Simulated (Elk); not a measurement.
Tb: computed DOS

```cif
data_structure
_symmetry_space_group_name_H-M 'P 1'
_symmetry_Int_Tables_number 1
_cell_length_a 3.4830
_cell_length_b 3.4830
_cell_length_c 3.4830
_cell_angle_alpha 109.471
_cell_angle_beta 109.471
_cell_angle_gamma 109.471
_cell_volume 32.53
loop_
_atom_site_label
_atom_site_type_symbol
_atom_site_fract_x
_atom_site_fract_y
_atom_site_fract_z
_atom_site_occupancy
Tb1 Tb 0.00000 0.00000 0.00000 1
```

The runs use the primitive cell with vectors (-2.011, 2.011, 2.011), (2.011, -2.011, 2.011), (2.011, 2.011, -2.011) Å, to which the k mesh refers.

Conventional cell: a = 4.022 Å, b = 4.022 Å, c = 4.022 Å, α = 90.00°, β = 90.00°, γ = 90.00°. Around Tb (atom 1) lie 8 Tb at 3.48 Å.

The cell is the one relaxed in the Materials Project (mp-11446), not relaxed further here; entries there can be hypothetical.

Where the f shell is localised, expect the real compound to differ from this run without U.

Runs of this kind can end on a higher state of the open shell or of the magnetic order, so this needn't be the ground state of the method.

No spin–orbit coupling, which matters for the heavy atoms here.

Theory: DFT, PBE, all-electron APW+lo, Dirac cores, scalar-relativistic bands (Elk 11.2.3 with local patches).

Settings: a Γ-centred 12×12×12 k mesh, Fermi–Dirac smearing of 0.0816 eV, R·Kmax = 8 on the mean sphere radius, lmax = 10, spin-polarised from start moments Tb up, ending with a cell moment of 5.89 μB; no run of a second program bears this one out, and levels, gaps and moments can depend on Elk's basis and start.

States per eV and cell, averaged over 0.4 eV, from -5.1 to 3.2 eV, with energies (bin centres) from the Fermi level; empty bins are left out. The partial columns, the largest 3 alone, are parts inside the muffin-tin spheres by angular momentum, or the part between the spheres (interstitial), summed over atoms of an element and both spins.

```csv
E (eV),spin-up,spin-down,Tb f,interstitial,Tb d
-5.0,0.01,0.00,0.00,0.00,0.00
-4.7,0.03,0.00,0.00,0.02,0.00
-4.3,3.49,0.02,3.39,0.09,0.00
-3.9,9.54,0.05,9.35,0.19,0.01
-3.5,5.29,0.07,5.13,0.17,0.01
-3.1,0.19,0.09,0.06,0.15,0.01
-2.7,0.18,0.12,0.00,0.20,0.02
-2.3,0.30,0.15,0.00,0.29,0.05
-2.0,0.42,0.23,0.00,0.41,0.11
-1.6,0.53,0.39,0.01,0.56,0.21
-1.2,0.61,0.51,0.02,0.65,0.32
-0.8,0.36,0.71,0.06,0.58,0.33
-0.4,0.39,1.53,0.98,0.54,0.34
0.0,1.04,5.01,4.52,0.85,0.60
0.4,1.24,5.91,5.40,0.93,0.72
0.7,1.05,6.87,5.89,1.04,0.86
1.1,0.62,1.80,0.79,0.78,0.76
1.5,0.34,1.09,0.17,0.58,0.60
1.9,0.16,0.66,0.08,0.31,0.40
2.3,0.26,0.39,0.04,0.23,0.36
2.7,0.47,0.18,0.03,0.23,0.36
3.1,0.62,0.21,0.03,0.28,0.48
```

(1) Which of the resolved shells contributes most within 0.3 eV of the Fermi level?

(2) Where is the centre of the filled Tb f states between -15 eV and the top of the filled states?

## Answers

(1) Tb f, with 75 % of all states there; Tb d follows with 10 %.

(2) -3.25 eV from the Fermi level.

Time and hardware: the Elk run behind this took 2.6 min (wall time) on one thread of Intel Xeon Platinum 8488C (Sapphire Rapids). The command was `OMP_NUM_THREADS=1 elk`. The host was shared with other jobs, which can slow a run.
